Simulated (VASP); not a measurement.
Write the native input for VASP 6.6.1 that does the following.

```yaml
Task: single point
Functional: PBE
Potentials_or_basis: VASP PAW PBE potentials, release 64 (In_d, Te)
Cutoff: 520 eV
k_mesh: 14 × 14 × 14
Occupations: gaussian, width 0.15 eV
Spin: no spin polarisation
Dipole_correction: no
Further_INCAR_settings: ALGO = Normal; EDIFF = 1e-06; NBANDS = 16
```

The structure of InTe lies in POSCAR:

```
InTe
1.0
    0.0000000000      2.8850000000      2.8850000000
    2.8850000000      0.0000000000      2.8850000000
    2.8850000000      2.8850000000      0.0000000000
In Te
1 1
Direct
    0.0000000000      0.0000000000      0.0000000000
    0.5000000000      0.5000000000      0.5000000000
```

The input as run:

INCAR

```
ALGO = Normal ; EDIFF = 1E-6
ENCUT = 520 ; GGA = PE
ISIF = 2 ; ISMEAR = 0
LASPH = T ; LCHARG = F
LREAL = F ; LWAVE = F
NBANDS = 16 ; NELM = 100
PREC = Accurate ; SIGMA = 0.15
```

KPOINTS

```
k-points
0
Gamma
  14 14 14
```

Potentials or basis: VASP PAW PBE potentials, release 64 (In_d, Te).

Run with:

```console
$ cat potpaw_PBE.64/In_d/POTCAR potpaw_PBE.64/Te/POTCAR > POTCAR
$ mpirun -np 1 vasp_std > vasp.out
```

It gave:

| Property | Result |
| --- | --- |
| Pressure | 19.4 GPa |
| Band gap on the k mesh | none (metal or under the smearing width) |

Caveat: so large a pressure means that the cell lies far from this level's equilibrium, or that cutoff or potentials fall short.

Wall time 42 s on 1 thread of Intel(R) Xeon(R) 6975P-C (Granite Rapids), on a shared host, peak memory 0.22 GiB.
